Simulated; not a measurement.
# Be2B: pressure against volume

An exercise on one series of results from a longer session: the logs are not shown, and one member is left open.

Program: an electronic-structure code. Level of theory: DFT PBEsol, scalar-relativistic. These are calculated values, not measurements.

### The starting structure

The structure is cubic, space group Fm-3m (No. 225). Conventional cell: a = 4.670 Å, b = 4.670 Å, c = 4.670 Å, α = 90.00°, β = 90.00°, γ = 90.00°. Be (site symmetry -43m) is surrounded by 4 B at 2.02 Å. B (site symmetry m-3m) is surrounded by 8 Be at 2.02 Å.

As a file:

```cif
data_structure
_symmetry_space_group_name_H-M 'P 1'
_symmetry_Int_Tables_number 1
_cell_length_a 3.3022
_cell_length_b 3.3022
_cell_length_c 3.3022
_cell_angle_alpha 60.000
_cell_angle_beta 60.000
_cell_angle_gamma 60.000
_cell_volume 25.46
loop_
_atom_site_label
_atom_site_type_symbol
_atom_site_fract_x
_atom_site_fract_y
_atom_site_fract_z
_atom_site_occupancy
Be1 Be 0.25000 0.25000 0.25000 1
Be2 Be 0.75000 0.75000 0.75000 1
B1 B 0.00000 0.00000 0.00000 1
```

Atoms are numbered in the order of the input: Be1, Be2, B3.

The first run:

Input file input.yaml:

```yaml
crystal:
  lattice:
    - [0.0, 2.3034420774, 2.3034420774]
    - [2.3034420774, 0.0, 2.3034420774]
    - [2.3034420774, 2.3034420774, 0.0]
  atoms:
    - { symbol: Be, position: [0.25, 0.25, 0.25] }
    - { symbol: Be, position: [0.75, 0.75, 0.75] }
    - { symbol: B, position: [0.0, 0.0, 0.0] }
kpoints:
  mp_grid: { grid: [12, 12, 12] }
  band_path:
    path:
      - [0.0, 0.0, 0.0]
      - [0.5, 0.0, 0.5]
      - [0.625, 0.25, 0.625]
      - [0.375, 0.375, 0.75]
      - [0.0, 0.0, 0.0]
      - [0.5, 0.5, 0.5]
      - [0.5, 0.25, 0.75]
      - [0.5, 0.0, 0.5]
    npoints: 5
scf:
  occupations: { method: fermi_dirac, width: 0.03 }
hamiltonian:
  xc: pbesol
  pseudopotentials: { kind: all_electron, lapw: { basis_error: 0.001 } }
output:
  forces: true
  stress: true
  eigenvalues: true
```

The run is started by

```console
$ dft run input.yaml --threads 1 --pin off --max-ram 4096MiB --backend cpu --events-out ev --progress --plain --runs-dir out
```

Steps of the session up to this table: Volume × 0.96, LAPW; Volume × 0.96, PAW; Volume × 0.96, crystal datasets; Volume × 0.99, LAPW; Volume × 0.99, PAW; Volume × 0.99, crystal datasets; Volume × 1.02, LAPW; Volume × 1.02, PAW; Volume × 1.02, crystal datasets; Volume × 1.06, LAPW; Volume × 1.06, PAW; Volume × 1.06, crystal datasets.

One table of the session follows, with a row left open; its other results are not shown here.

It belongs to the step «Fits». 

| method | volume (Å³/atom) | pressure (GPa) |
| --- | --- | --- |
| LAPW | 8.148 | -5.01 |
| LAPW | 8.402 | -8.83 |
| LAPW | 8.657 | -12.15 |
| LAPW | 8.997 | -15.91 |
| PAW | 8.148 | -4.92 |
| PAW | 8.402 | -8.75 |
| PAW | 8.657 | ? |
| PAW | 8.997 | -15.87 |
| crystal datasets | 8.148 | -5.02 |
| crystal datasets | 8.402 | -8.83 |
| crystal datasets | 8.657 | -12.15 |
| crystal datasets | 8.997 | -15.92 |

Estimate the missing values for PAW, 8.657.

The run gave: pressure (GPa): -12.09. In the column «pressure (GPa)» it lies between crystal datasets, 8.657 (-12.15) and LAPW, 8.402 (-8.83).

To keep in mind: Warnings in the runs' records: crystal datasets made.

Timing: 12 timed runs behind this (inputs of 3 atoms) needed 1.5 to 4.7 s of wall time each (median 2.8 s), on one thread of Arm Neoverse V2. The hosts were shared, and the program was a development build.
